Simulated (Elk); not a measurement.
**WC (Qusongite): equation of state with PBE**

Crystal: WC (Qusongite).

```xyz
2
Lattice="2.9065 0.0000 0.0000 -1.4532 2.5171 0.0000 0.0000 0.0000 2.8366" Properties=species:S:1:pos:R:3 pbc="T T T"
W     0.0000    0.0000    0.0000
C     1.4533    0.8390    1.4183
```

```
Program             : Elk 11.2.3 (patched build)
Task                : equation of state
Functional          : PBE
Potentials or basis : APW+lo converged
rgkmax              : 10
k mesh              : 10 × 10 × 9
Occupations         : fermi-dirac, width 0.05 eV
Spin                : no spin polarisation
```

* Equilibrium volume: 10.53 Å³/atom
* Bulk modulus at fixed shape and positions: 386 GPa
* Pressure derivative of the bulk modulus: 4.2

Energy against volume, from the lowest point:
```tsv
volume (Å³/atom)	energy (meV/atom)
9.754	78.12
9.961	40.20
10.169	15.38
10.376	2.37
10.584	0.00
10.791	7.23
10.999	23.10
```

All runs of the series together: 13 min on 4 threads of Arm Neoverse V2, with other jobs on the host.

Caveat: the cell was scaled at fixed shape and fractional positions, which overstates the stiffness of a crystal with free parameters, most of all of layers and chains. Spin-orbit coupling is left out, which matters for the levels of W.
